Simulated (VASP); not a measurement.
# Te2Pd (P-3m1) in VASP: single point with PBE

Aim: the single point of Te2Pd with PBE.

All numbers are computed with VASP 6.6.1; they aren't measurements. Logs are shortened: lines on timing, memory, paths and dates and some standing lists are left out, and cuts for length are marked.

## 1. The crystal as given

Symmetry: P-3m1, No. 164, trigonal system. The conventional cell has a = 4.070 Å, b = 4.070 Å, c = 5.233 Å, α = 90.00°, β = 90.00°, γ = 120.00°. Around Te (site symmetry 3m) lie 3 Pd at 2.72 Å. Around Pd (site symmetry -3m) lie 6 Te at 2.72 Å.

The cell is a database's computed one.

## 2. Single point, PBE

File INCAR:

```
PREC = Accurate
ENCUT = 520
EDIFF = 1E-6
ISMEAR = 0
SIGMA = 0.1
LREAL = False
LASPH = True
NELM = 100
ALGO = Fast
ISIF = 2
LWAVE = False
LCHARG = False
GGA = PE
NBANDS = 18
```

File KPOINTS:

```
regular mesh
0
Gamma
  6 6 4
```

File POSCAR:

```
Te2Pd
1.0
    4.0700880000      0.0000000000      0.0000000000
   -2.0350440000      3.5247990000      0.0000000000
    0.0000000000      0.0000000000      5.2330850000
Te Pd
2 1
Direct
    0.3333330000      0.6666670000      0.2610910000
    0.6666670000      0.3333330000      0.7389090000
    0.0000000000      0.0000000000      0.0000000000
```

Potentials or basis: VASP PAW PBE potentials, release 64 (Te, Pd).

Command:

```sh
$ cat potpaw_PBE.64/Te/POTCAR potpaw_PBE.64/Pd/POTCAR > POTCAR
$ mpirun -np 1 vasp_std > vasp.out
```

OUTCAR:

```text
PREC = Accurate
   ENCUT = 520
   EDIFF = 1E-6
   ISMEAR = 0
   LREAL = False
   LASPH = True
   NELM = 100
   ISIF = 2
   GGA = PE

 ion  position               nearest neighbor table
   1  0.333  0.667  0.261-   3 2.72   3 2.72   3 2.72   2 3.43   2 3.43   2 3.43   2 3.60   2 3.60
                             2 3.60
   2  0.667  0.333  0.739-   3 2.72   3 2.72   3 2.72   1 3.43   1 3.43   1 3.43   1 3.60   1 3.60
                             1 3.60
   3  0.000  0.000  0.000-   1 2.72   2 2.72   1 2.72   2 2.72   2 2.72   1 2.72

  LATTYP: Found a hexagonal cell.
 ALAT       =     4.0700880000
 C/A-ratio  =     1.2857424704

  Lattice vectors:

 A1 = (   4.0700880000,   0.0000000000,   0.0000000000)
 A2 = (  -2.0350440000,   3.5247990000,   0.0000000000)
 A3 = (   0.0000000000,   0.0000000000,   5.2330850000)

Analysis of symmetry for initial positions (statically):
=====================================================================
 Subroutine PRICEL returns:
 Original cell was already a primitive cell.

 Routine SETGRP: Setting up the symmetry group for a
 hexagonal supercell.

 Subroutine GETGRP returns: Found 12 space group operations
 (whereof 12 operations were pure point group operations)
 out of a pool of 24 trial point group operations.

The static configuration has the point symmetry D_3d.

Analysis of symmetry for dynamics (positions and initial velocities):
=====================================================================
 Subroutine PRICEL returns:
 Original cell was already a primitive cell.

 Routine SETGRP: Setting up the symmetry group for a
 hexagonal supercell.

 Subroutine GETGRP returns: Found 12 space group operations
 (whereof 12 operations were pure point group operations)
 out of a pool of 24 trial point group operations.

The dynamic configuration has the point symmetry D_3d.

 Subroutine INISYM returns: Found 12 space group operations
 (whereof 12 operations are pure point group operations),
 and found     1 'primitive' translations

----------------------------------------------------------------------------------------

                                     Primitive cell

  volume of cell :      75.0751

  direct lattice vectors                    reciprocal lattice vectors
     4.070088000  0.000000000  0.000000000     0.245694933  0.141852060  0.000000000
    -2.035044000  3.524799000  0.000000000     0.000000000  0.283704120  0.000000000
     0.000000000  0.000000000  5.233085000     0.000000000  0.000000000  0.191091870

  length of vectors
     4.070088000  4.070087477  5.233085000     0.283704084  0.283704120  0.191091870

  position of ions in fractional coordinates (direct lattice)
     0.333333000  0.666667000  0.261091000
     0.666667000  0.333333000  0.738909000
     0.000000000  0.000000000  0.000000000

  ion indices of the primitive-cell ions
   primitive index   ion index
                 1           1
                 2           2
                 3           3

----------------------------------------------------------------------------------------

 KPOINTS: regular mesh

Automatic generation of k-mesh.
 Grid dimensions read from file:
 generate k-points for:    6    6    4

 Generating k-lattice:

  Cartesian coordinates                     Fractional coordinates (reciprocal lattice)
     0.040949156  0.023642010  0.000000000     0.166666667  0.000000000  0.000000000
     0.000000000  0.047284020  0.000000000     0.000000000  0.166666667  0.000000000
     0.000000000  0.000000000  0.047772968     0.000000000  0.000000000  0.250000000

  Length of vectors
     0.047284014  0.047284020  0.047772968

  Shift w.r.t. Gamma in fractional coordinates (k-lattice)
     0.000000000  0.000000000  0.000000000

 Subroutine IBZKPT returns following result:
 ===========================================

 Found     24 irreducible k-points:

 Following reciprocal coordinates:
            Coordinates               Weight
  0.000000  0.000000  0.000000      1.000000
  0.166667  0.000000  0.000000      6.000000
  0.333333  0.000000  0.000000      6.000000
  0.500000  0.000000  0.000000      3.000000
  0.166667  0.166667  0.000000      6.000000
  0.333333  0.166667  0.000000     12.000000
[... 16 lines left out ...]
  0.333333  0.166667  0.500000     12.000000
  0.333333  0.333333  0.500000      2.000000
   k-points           NKPTS =     24   k-points in BZ     NKDIM =     24   number of bands    NBANDS=     18
   number of dos      NEDOS =    301   number of ions     NIONS =      3
   total plane-waves  NPLWV =  36000
   dimension x,y,z NGX =    30 NGY =   30 NGZ =   40
   dimension x,y,z NGXF=    60 NGYF=   60 NGZF=   80
   ions per type =               2   1
   NGX,Y,Z   is equivalent  to a cutoff of  12.25, 12.25, 12.71 a.u.
   NGXF,Y,Z  is equivalent  to a cutoff of  24.51, 24.51, 25.41 a.u.
 SYSTEM =  unknown system
   PREC   = accura    normal or accurate (medium, high low for compatibility)
   ISTART =      0    job   : 0-new  1-cont  2-samecut
   ICHARG =      2    charge: 1-file 2-atom 10-const
   ISPIN  =      1    spin polarized calculation?
   LNONCOLLINEAR =      F non collinear calculations
   LSORBIT =      F    spin-orbit coupling
   LASPH  =      T    aspherical Exc in radial PAW
   ENCUT  =  520.0 eV  38.22 Ry    6.18 a.u.   7.57  7.57  9.73*2*pi/ulx,y,z
   NELM   =    100;   NELMIN=  2; NELMDL= -5     # of ELM steps
   EDIFF  = 0.1E-05   stopping-criterion for ELM
   LREAL  =      F    real-space projection
   EDIFFG = 0.1E-04   stopping-criterion for IOM
   NSW    =      0    number of steps for IOM
   IBRION =     -1    ionic relax: 0-MD 1-quasi-New 2-CG
   NFREE  =      0    steps in history (QN), initial steepest desc. (CG)
   ISIF   =      2    stress and relaxation
   ISYM   =      2    0-nonsym 1-usesym 2-fastsym
   POTIM  = 0.5000    time-step for ionic-motion
   TEBEG  =    0.0;   TEEND  =   0.0 temperature during run
   PSTRESS=    0.0 pullay stress
   NELECT =      22.0000    total number of electrons
   NUPDOWN=      -1.0000    fix difference up-down
   EMIN   =  10.00;   EMAX   =-10.00  energy-range for DOS
   EFERMI =   0.00;   METHOD = LEGACY
   ISMEAR =     0;   SIGMA  =   0.10  broadening in eV -4-tet -1-fermi 0-gaus
   EFERMI_NEDOS =   21; number of points for ismear=-14 and -15
   IALGO  =     68    algorithm
   IMIX   =      4    mixing-type and parameters
     AMIX     =   0.40;   BMIX     =  1.00
     AMIX_MAG =   1.60;   BMIX_MAG =  1.00
  volume/ion in A,a.u.               =      25.03       168.88
  Fermi-wavevector in a.u.,A,eV,Ry     =   1.087386  2.054862 16.087642  1.182408
  Thomas-Fermi vector in A             =   2.223544
   LORBIT       =      0    0 simple, 1 ext, 2 COOP (PROOUT), +10 PAW based schemes
   GGA     = PE    functional components
   LHFCALC =     F    Hartree Fock is set to
   AEXX    =    0.0000 exact exchange contribution
   IVDW    =     0    specifies the selected vdW correction
   LEPSILON=     F    determine dielectric tensor
   LRPA    =     F    only Hartree local field effects (RPA)
 non-spin polarized calculation
 RMM-DIIS sequential band-by-band and
 Gauss-broadening in eV      SIGMA  =   0.10
  energy-cutoff  :      520.00
  volume of cell :       75.08
 maximum number of plane-waves:      2047
   NGX = 15   NGY = 15   NGZ = 19

 number of electron      22.0000000 magnetization

 Free energy of the ion-electron system (eV)
  ---------------------------------------------------
  ext. energy  EPLUGINS =         0.00000000
  ---------------------------------------------------
  free energy    TOTEN  =       -12.49140481 eV

  energy without entropy =      -12.48233850  energy(sigma->0) =      -12.48687165

 E-fermi :   7.9127     XC(G=0): -10.3467

 val. band max:        7.8776709252   @ k =   0.3333   0.1667   0.0000
 cond. band min:       7.9248205598   @ k =   0.5000   0.0000   0.0000
 fundamental gap:      0.0471496346
 Fermi energy:         7.9127361356

 k-point     1 :       0.0000    0.0000    0.0000
  band No.  band energies     occupation
      1      -5.4335      2.00000
      2      -2.3595      2.00000
      3       1.9343      2.00000
      4       2.9468      2.00000
      5       2.9468      2.00000
      6       4.5461      2.00000
[... 10 lines left out ...]
     17      14.2533      0.00000
     18      17.3792      0.00000

 k-point     2 :       0.1667    0.0000    0.0000
  band No.  band energies     occupation
      1      -5.1732      2.00000
      2      -2.4753      2.00000
      3       2.2505      2.00000
      4       3.0754      2.00000
      5       3.1128      2.00000
      6       4.3316      2.00000
[... 10 lines left out ...]
     17      14.7318      0.00000
     18      15.4769      0.00000

 k-point     3 :       0.3333    0.0000    0.0000
  band No.  band energies     occupation
      1      -4.4794      2.00000
      2      -2.8226      2.00000
      3       2.8947      2.00000
      4       3.1207      2.00000
      5       3.3608      2.00000
      6       3.8850      2.00000
[... 10 lines left out ...]
     17      14.3771      0.00000
     18      15.8238      0.00000

 k-point     4 :       0.5000    0.0000    0.0000
  band No.  band energies     occupation
      1      -3.8241      2.00000
      2      -3.2673      2.00000
      3       2.2447      2.00000
      4       3.4943      2.00000
      5       3.7039      2.00000
      6       4.5909      2.00000
[... 10 lines left out ...]
     17      14.0256      0.00000
     18      18.5287      0.00000

 k-point     5 :       0.1667    0.1667    0.0000
  band No.  band energies     occupation
      1      -4.6944      2.00000
      2      -2.6932      2.00000
      3       2.7869      2.00000
      4       3.3029      2.00000
      5       3.3541      2.00000
      6       3.8039      2.00000
[... 10 lines left out ...]
     17      15.6704      0.00000
     18      16.1012      0.00000

 k-point     6 :       0.3333    0.1667    0.0000
  band No.  band energies     occupation
      1      -3.9470      2.00000
      2      -3.0986      2.00000
      3       2.5401      2.00000
      4       3.1988      2.00000
      5       3.6387      2.00000
      6       3.7819      2.00000
[... 10 lines left out ...]
     17      15.9665      0.00000
     18      16.4522      0.00000

 k-point     7 :       0.3333    0.3333    0.0000
  band No.  band energies     occupation
      1      -3.4301      2.00000
      2      -3.4300      2.00000
      3       2.3974      2.00000
      4       3.0599      2.00000
      5       3.0600      2.00000
      6       4.0670      2.00000
[... 10 lines left out ...]
     17      15.4683      0.00000
     18      17.7625      0.00000

 k-point     8 :       0.0000    0.0000    0.2500
  band No.  band energies     occupation
      1      -5.1451      2.00000
      2      -3.1103      2.00000
      3       2.8912      2.00000
      4       2.9930      2.00000
      5       2.9930      2.00000
      6       4.5327      2.00000
[... 10 lines left out ...]
     17      13.8007      0.00000
     18      16.0434      0.00000
[... 229 lines left out ...]
     17      14.5756      0.00000
     18      14.9190      0.00000

 k-point    20 :       0.3333    0.0000    0.5000
  band No.  band energies     occupation
      1      -3.7847      2.00000
      2      -3.6189      2.00000
      3       2.2389      2.00000
      4       2.7244      2.00000
      5       3.2338      2.00000
      6       4.4059      2.00000
[... 10 lines left out ...]
     17      16.1585      0.00000
     18      16.6208      0.00000

 k-point    21 :       0.5000    0.0000    0.5000
  band No.  band energies     occupation
      1      -3.6224      2.00000
      2      -3.2733      2.00000
      3       1.7257      2.00000
      4       2.5945      2.00000
      5       3.2159      2.00000
      6       4.1727      2.00000
[... 10 lines left out ...]
     17      16.0236      0.00000
     18      17.4600      0.00000

 k-point    22 :       0.1667    0.1667    0.5000
  band No.  band energies     occupation
      1      -3.8260      2.00000
      2      -3.8111      2.00000
      3       2.3985      2.00000
      4       2.8659      2.00000
      5       3.6843      2.00000
      6       4.0164      2.00000
[... 10 lines left out ...]
     17      15.1227      0.00000
     18      16.2607      0.00000

 k-point    23 :       0.3333    0.1667    0.5000
  band No.  band energies     occupation
      1      -3.5645      2.00000
      2      -3.3649      2.00000
      3       2.1006      2.00000
      4       2.4797      2.00000
      5       3.4986      2.00000
      6       4.3183      2.00000
[... 10 lines left out ...]
     17      15.7011      0.00000
     18      16.5481      0.00000

 k-point    24 :       0.3333    0.3333    0.5000
  band No.  band energies     occupation
      1      -3.3478      2.00000
      2      -3.3478      2.00000
      3       2.4545      2.00000
      4       2.4545      2.00000
      5       3.4362      2.00000
      6       4.1913      2.00000
[... 10 lines left out ...]
     17      15.1789      0.00000
     18      16.3286      0.00000

------------------------ aborting loop because EDIFF is reached ----------------------------------------

  FORCE on cell =-STRESS in cart. coord.  units (eV):
  Direction    XX          YY          ZZ          XY          YZ          ZX
  --------------------------------------------------------------------------------------
  -------------------------------------------------------------------------------------
  Total        0.6761180      0.6761178      0.3241460      0.0000000      0.0000000      0.0000000
  in kB       14.4290302     14.4290253      6.9175988      0.0000000      0.0000000      0.0000000
  external PRESSURE =      11.9252181 kB  Pullay stress =       0.0000000 kB

 VOLUME and BASIS-vectors are now :
 -----------------------------------------------------------------------------
  energy-cutoff  :      520.00
  volume of cell :       75.08
      direct lattice vectors                 reciprocal lattice vectors
     4.070088000  0.000000000  0.000000000     0.245694933  0.141852060  0.000000000
    -2.035044000  3.524799000  0.000000000     0.000000000  0.283704120  0.000000000
     0.000000000  0.000000000  5.233085000     0.000000000  0.000000000  0.191091870

 POSITION                                       TOTAL-FORCE (eV/Angst)
 -----------------------------------------------------------------------------------
     -0.00000      2.34987      1.36631        -0.000000     -0.000000      0.076549
      2.03505      1.17493      3.86677         0.000000      0.000000     -0.076549
      0.00000      0.00000      0.00000         0.000000      0.000000      0.000000
 -----------------------------------------------------------------------------------
    total drift:                               -0.000000     -0.000000      0.000000

  FREE ENERGIE OF THE ION-ELECTRON SYSTEM (eV)
  ---------------------------------------------------
  free  energy   TOTEN  =       -12.4914048109 eV

  energy  without entropy=      -12.4823384960  energy(sigma->0) =      -12.48687165
```

Wall time 21 s (1 thread of Intel Xeon Platinum 8488C (Sapphire Rapids), shared host); peak memory 0.19 GiB.

Results:

```
Free energy            : -12.4914 eV
Pressure               : 1.2 GPa
Largest force          : 0.077 eV/Å
Band gap on the k mesh : none (metal or under the smearing width)
```

Forces in eV/Å, atoms in the order of the input:
```
Te   0.000  0.000  0.077
Te   0.000  0.000 -0.077
Pd   0.000  0.000  0.000
```
